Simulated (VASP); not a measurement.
Runs of VASP 6.6.1 on KCoF3. Symmetry: Pm-3m, No. 221, cubic system. Conventional cell: a = 4.071 Å, b = 4.071 Å, c = 4.071 Å, α = 90.00°, β = 90.00°, γ = 90.00°. Around K (site symmetry m-3m) lie 12 F at 2.88 Å. F (site symmetry 4/mmm) is surrounded by 2 Co at 2.04 Å. Co (site symmetry m-3m) has 6 F at 2.04 Å as nearest neighbours. 

```tsv
fixed moment (μB)	pressure (GPa)	moment (μB)
1.21	-2.1	1.21
-	(b)	3.00
2.41	0.4	2.41
3.62	(a)	3.62
```

Alike in all rows: task single point; level PBE+U; potentials or basis VASP PAW PBE potentials, release 64 (K_sv, F, Co); spin collinear, typed start; Co d U = 3.0 eV; cell as given; k mesh 5 × 5 × 5; cutoff (eV) 520; smearing fermi-dirac 0.05 eV.

Problem. Fill in the values left out.

Solution. (a) 4.7; (b) 1.8.

Caveats: a cell with one magnetic atom can't hold antiferromagnetic order, which such compounds often take; the total moment is fixed, so each spin has its own Fermi level (some runs).

Timing: 3 timed runs behind this (PBE+U single point; inputs of 5 atoms) took 19 to 20 s of wall time each, on one MPI rank of Intel Xeon 6975P-C (Granite Rapids). Launch command: `mpirun -np 1 vasp_std > vasp.out`. The hosts were shared with other jobs.
